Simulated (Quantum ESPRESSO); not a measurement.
# TaSeS (P3m1) in Quantum ESPRESSO: further runs, part 2 of 2

Quantum ESPRESSO 7.5. Earlier steps stand in the parts before.

## (4) Single point, LDA+U, collinear spin, antiferromagnetic start

Input file pw.in:

```
&CONTROL
  calculation = 'scf'
  prefix = 'pwscf'
  outdir = './tmp'
  pseudo_dir = './pseudo'
  tprnfor = .true.
  tstress = .true.
  disk_io = 'nowf'
/
&SYSTEM
  ibrav = 0
  nat = 6
  ntyp = 6
  ecutwfc = 56
  ecutrho = 448
  nbnd = 37
  occupations = 'smearing'
  smearing = 'gaussian'
  degauss = 0.00367493
  nspin = 2
  starting_magnetization(1) = 0
  starting_magnetization(2) = 0
  starting_magnetization(3) = 0.0769
  starting_magnetization(4) = -0
  starting_magnetization(5) = -0
  starting_magnetization(6) = -0.0769
/
&ELECTRONS
  conv_thr = 2.4d-07
  electron_maxstep = 100
  mixing_beta = 0.7
  mixing_ndim = 20
/
ATOMIC_SPECIES
S1    32.0600 s_lda_v1.4.uspp.F.UPF
Se1   78.9710 se_lda_v1.uspp.F.UPF
Ta1  180.9479 ta_lda_v1.uspp.F.UPF
S2    32.0600 s_lda_v1.4.uspp.F.UPF
Se2   78.9710 se_lda_v1.uspp.F.UPF
Ta2  180.9479 ta_lda_v1.uspp.F.UPF
CELL_PARAMETERS angstrom
   3.4333282300    0.0000000000    0.0000000000
  -1.7166641100    2.9733494600    0.0000000000
   0.0000000000    0.0000000000   12.7999017000
ATOMIC_POSITIONS crystal
S1     0.3333333333    0.6666666667    0.1227475000
Se1    0.6666666667    0.3333333333    0.3719540000
Ta1    0.0000000000    0.0000000000    0.0052985000
S2     0.3333333333    0.6666666667    0.6227475000
Se2    0.6666666667    0.3333333333    0.8719540000
Ta2    0.0000000000    0.0000000000    0.5052985000
K_POINTS automatic
4 4 1 0 0 0
HUBBARD {ortho-atomic}
U Ta1-5d 4.0
U Ta2-5d 4.0
```

On the command line:

```bash
> OMP_NUM_THREADS=1 mpirun -n 2 pw.x -in pw.in > pw.out
```

Run time: 5.2 min. Hardware: 2 MPI ranks of Arm Neoverse V1, shared host; peak memory 1.1 GiB.

The run converged. Its results:

* Free energy: -5688.7753 eV
* Pressure: -4.0 GPa
* Largest force: 0.842 eV/Å
* Band gap on the k mesh: none (metal or under the smearing width)
* Net moment: 0.00 μB per cell
* Absolute moment: 1.07 μB per cell
* Site moments: S -0.02, +0.02; Se +0.04, -0.04; Ta +0.26, -0.26 μB
* Valence electrons inside the program's atomic spheres: S 4.37; Se 4.11; Ta 9.58

Forces on the atoms (eV/Å):
```
S    0.000  0.000 -0.596
Se   0.000  0.000  0.842
Ta   0.000  0.000 -0.246
S    0.000  0.000 -0.596
Se   0.000  0.000  0.842
Ta   0.000  0.000 -0.246
```

Stress tensor (GPa, compression positive):
```
-2.32  0.00  0.00
 0.00 -2.32  0.00
 0.00  0.00 -7.34
```

Levels at points of the mesh, in eV from the Fermi level:
Spin up:
```
            k point  band 22  band 23  band 24  band 25  band 26  band 27  band 28  band 29
 (0.00, 0.00, 0.00)    -0.35    -0.31    -0.31    -0.23    -0.23     0.17     0.73     0.73
(0.00, -0.50, 0.00)    -2.32    -1.74    -1.54    -1.25    -0.56     2.06     2.69     2.84
```
Spin down:
| k point | band 23 | band 24 | band 25 | band 26 | band 27 | band 28 |
| --- | --- | --- | --- | --- | --- | --- |
| (0.00, 0.00, 0.00) | -0.31 | -0.31 | -0.23 | -0.23 | 0.17 | 0.73 |
| (0.00, -0.50, 0.00) | -1.74 | -1.54 | -1.25 | -0.56 | 2.06 | 2.69 |

Eigenvalues of the final occupation matrices:
```
    site  spin  trace               eigenvalues
Ta1 3 5d     1   2.09  0.33 0.38 0.38 0.50 0.50
Ta1 3 5d     2   1.62  0.27 0.27 0.27 0.41 0.41
Ta2 6 5d     1   1.62  0.27 0.27 0.27 0.41 0.41
Ta2 6 5d     2   2.09  0.33 0.38 0.38 0.50 0.50
```

Caveat: the k mesh is coarse (spacing up to 0.53 Å⁻¹), so the values aren't converged. The state reached can hang on the start; a lower one may exist.

## (5) Single point, LDA+U, collinear spin, antiferromagnetic start

Edit pw.in of step 4 so:

```diff
@@ -54,3 +54,3 @@
 HUBBARD {ortho-atomic}
-U Ta1-5d 4.0
-U Ta2-5d 4.0
+U Ta1-5d 8.0
+U Ta2-5d 8.0
```

Potentials or basis: GBRV 1.5 LDA.

On the command line:

```bash
> OMP_NUM_THREADS=1 mpirun -n 2 pw.x -in pw.in > pw.out
```

pw.out:

```text
This program is part of the open-source Quantum ESPRESSO suite
     for quantum simulation of materials; please cite
[... 11 lines left out ...]
     --------------------
     sticks:   dense  smooth     PW     G-vecs:    dense   smooth      PW
     Min         642     324     93                70512    25006    3861
     Max         643     325     94                70531    25017    3874
     Sum        1285     649    187               141043    50023    7735

     Using Slab Decomposition

     bravais-lattice index     =            0
     lattice parameter (alat)  =       6.4881  a.u.
     unit-cell volume          =     881.7887 (a.u.)^3
     number of atoms/cell      =            6
     number of atomic types    =            6
     number of electrons       =        50.00
     number of Kohn-Sham states=           37
     kinetic-energy cutoff     =      56.0000  Ry
     charge density cutoff     =     448.0000  Ry
     scf convergence threshold =      2.4E-07
     mixing beta               =       0.7000
     number of iterations used =           20  plain     mixing
     Exchange-correlation= SLA  PZ   NOGX NOGC
                           (   1   1   0   0   0   0   0)
     Hubbard projectors: ortho-atomic
     Hubbard parameters of DFT+U (Dudarev formulation) in eV:
     U(Ta1-5d) =  8.0000
     U(Ta2-5d) =  8.0000

     Internal variables: lda_plus_u =T, lda_plus_u_kind = 0

     Internal variables: orbital_resolved =F, hub_pot_fix =F, apply_U = F

     celldm(1)=   6.488050  celldm(2)=   0.000000  celldm(3)=   0.000000
     celldm(4)=   0.000000  celldm(5)=   0.000000  celldm(6)=   0.000000

     crystal axes: (cart. coord. in units of alat)
               a(1) = (   1.000000   0.000000   0.000000 )
               a(2) = (  -0.500000   0.866025   0.000000 )
               a(3) = (   0.000000   0.000000   3.728132 )

     reciprocal axes: (cart. coord. in units 2 pi/alat)
               b(1) = (  1.000000  0.577350 -0.000000 )
               b(2) = (  0.000000  1.154701  0.000000 )
               b(3) = (  0.000000 -0.000000  0.268231 )

     PseudoPot. # 1 for S  read from file:
     s_lda_v1.4.uspp.F.UPF
     Pseudo is Ultrasoft + core correction, Zval =  6.0
     Generated by new atomic code, or converted to UPF format
     Using radial grid of  907 points,  6 beta functions with:
                l(1) =   0
                l(2) =   0
                l(3) =   1
                l(4) =   1
                l(5) =   2
                l(6) =   2
     Q(r) pseudized with  8 coefficients,  rinner =    1.300   1.300   1.300
[... 625 lines left out ...]
          k = 0.2500 0.4330 0.0000 (  6248 PWs)   bands (ev):

   -60.3500 -59.8915 -27.0130 -26.9293 -26.7284 -26.4538 -26.3668 -26.0728
    -3.6630  -3.5839  -3.4649  -3.4243   3.3105   3.8151   4.0088   4.7144
     5.0383   5.1951   5.4750   5.6464   5.9756   6.0978   6.5519   6.7725
     9.1753   9.6217  10.7658  12.0226  12.2785  12.6574  12.9731  13.9987
    14.4169  14.5711  14.7164  15.5375  16.4887

 ------ SPIN DOWN ----------

          k = 0.0000 0.0000 0.0000 (  6255 PWs)   bands (ev):

   -60.3598 -59.8951 -26.8400 -26.8400 -26.7688 -26.2840 -26.2840 -26.1154
    -5.4365  -5.2543  -4.1725  -3.8447   2.6723   4.0283   5.8598   6.0043
     6.0043   6.3291   6.3291   7.6082   7.6082   7.7876   8.9625   8.9744
     8.9744   9.1217   9.1217  11.9090  12.2783  12.2783  13.2703  13.2703
    13.6217  13.6217  13.6537  14.3128  14.5603

          k = 0.0000 0.2887 0.0000 (  6209 PWs)   bands (ev):

   -60.3544 -59.8953 -26.9484 -26.8652 -26.7490 -26.3881 -26.3082 -26.0932
    -4.6462  -4.4785  -3.8867  -3.6639   3.6008   4.2761   4.5980   4.8209
     5.2373   5.8024   6.0468   6.2911   6.9565   7.2169   7.5198   7.8292
     8.1236  10.0589  10.1187  11.3875  12.2713  13.0511  13.1697  13.1863
    13.4561  13.8890  15.1836  15.6107  15.8262

          k = 0.0000-0.5774 0.0000 (  6250 PWs)   bands (ev):

   -60.3476 -59.8832 -27.0545 -26.8907 -26.7282 -26.4983 -26.3344 -26.0733
    -3.7536  -3.6843  -3.3658  -3.2353   2.2472   3.3295   4.2678   4.7013
     5.1309   5.2437   5.6127   6.1059   6.1328   6.9497   7.3046   7.5670
     7.7593  10.6512  10.7077  11.0324  12.9381  13.2149  13.2783  13.6358
    13.6895  14.3276  14.5211  14.9416  15.1526

          k = 0.2500 0.4330 0.0000 (  6248 PWs)   bands (ev):

   -60.3502 -59.8913 -27.0132 -26.9295 -26.7285 -26.4535 -26.3665 -26.0729
    -3.6631  -3.5839  -3.4649  -3.4243   3.3105   3.8156   4.0088   4.7144
     5.0382   5.1950   5.4749   5.6464   5.9755   6.0978   6.5519   6.7725
     9.1751   9.6222  10.7657  12.0227  12.2786  12.6573  12.9732  13.9986
    14.4169  14.5711  14.7164  15.5374  16.4888

     the Fermi energy is     9.1912 ev

!    total energy              =    -417.50220058 Ry
     estimated scf accuracy    <       0.00000016 Ry
     smearing contrib. (-TS)   =      -0.00073898 Ry
     internal energy E=F+TS    =    -417.50146160 Ry

     The total energy is F=E-TS. E is the sum of the following terms:
     one-electron contribution =    -138.27654878 Ry
     hartree contribution      =      86.33178810 Ry
     xc contribution           =    -159.52904086 Ry
     ewald contribution        =    -207.15912310 Ry
     Hubbard energy            =       1.13146304 Ry

     total magnetization       =    -0.00 Bohr mag/cell
     absolute magnetization    =     3.57 Bohr mag/cell

     convergence has been achieved in  89 iterations

     negative rho (up, down):  9.819E-02 9.819E-02

     Forces acting on atoms (cartesian axes, Ry/au):

     atom    1 type  1   force =     0.00000000    0.00000000   -0.00769123
     atom    2 type  2   force =     0.00000000    0.00000000    0.01017150
     atom    3 type  3   force =     0.00000000    0.00000000   -0.00242071
     atom    4 type  4   force =     0.00000000    0.00000000   -0.00776864
     atom    5 type  5   force =     0.00000000   -0.00000000    0.01009929
     atom    6 type  6   force =     0.00000000    0.00000000   -0.00239021

     Total force =     0.018345     Total SCF correction =     0.001025

     Computing stress (Cartesian axis) and pressure

     negative rho (up, down):  9.819E-02 9.819E-02
          total   stress  (Ry/bohr**3)                   (kbar)     P=       19.34
   0.00031632  -0.00000000   0.00000000           46.53       -0.00        0.00
  -0.00000000   0.00031632   0.00000000           -0.00       46.53        0.00
   0.00000000   0.00000000  -0.00023827            0.00        0.00      -35.05

=------------------------------------------------------------------------------=
   JOB DONE.
=------------------------------------------------------------------------------=
```

Run time: 10 min. Hardware: 2 MPI ranks of Arm Neoverse V1, shared host; peak memory 1.1 GiB.

What came out:

* Free energy: -5680.4068 eV
* Pressure: 1.9 GPa
* Largest force: 0.262 eV/Å
* Band gap on the k mesh: none (metal or under the smearing width)
* Net moment: 0.00 μB per cell
* Absolute moment: 3.57 μB per cell
* Site moments: S -0.12, +0.12; Se +0.19, -0.19; Ta +0.81, -0.81 μB
* Valence electrons inside the program's atomic spheres: S 4.39; Se 4.12; Ta 9.58

Forces on the atoms (eV/Å):
```
S    0.000  0.000 -0.198
Se   0.000  0.000  0.262
Ta   0.000  0.000 -0.062
S    0.000  0.000 -0.200
Se   0.000  0.000  0.260
Ta   0.000  0.000 -0.061
```

Stress tensor (GPa, compression positive):
```
 4.65  0.00  0.00
 0.00  4.65  0.00
 0.00  0.00 -3.51
```

Eigenvalues of the final occupation matrices:
```csv
site,spin,trace,eigenvalues
Ta1 3 5d,1,2.54,0.37 0.37 0.52 0.63 0.63
Ta1 3 5d,2,1.05,0.10 0.10 0.10 0.37 0.37
Ta2 6 5d,1,1.05,0.10 0.10 0.10 0.37 0.37
Ta2 6 5d,2,2.54,0.37 0.37 0.52 0.63 0.63
```

Caveat: the k mesh is coarse (spacing up to 0.53 Å⁻¹), so the values aren't converged. The run has no spin-orbit coupling, so splittings on Ta are missing.

## (6) The runs side by side

| U | gap on the mesh (eV) | pressure (GPa) | moment (μB) | largest force (eV/Å) |
| --- | --- | --- | --- | --- |
| Ta d U = 1 eV | none | -6.5 | 0.00 | 0.63 |
| Ta d U = 2 eV | none | -6.1 | 0.00 | 0.61 |
| Ta d U = 4 eV | none | -4.0 | 0.00 | 0.84 |
| Ta d U = 8 eV | none | 1.9 | 0.00 | 0.26 |

Alike in all rows: task single point; level LDA+U; potentials or basis GBRV 1.5 LDA; spin collinear, antiferromagnetic start; cell as given; k mesh 4 × 4 × 1; cutoff (eV) 762; smearing gaussian 0.05 eV; the mesh is coarse, so values aren't converged.

Caveats: all runs use coarse meshes.

Absolute energies hang on the potentials; compare differences alone.
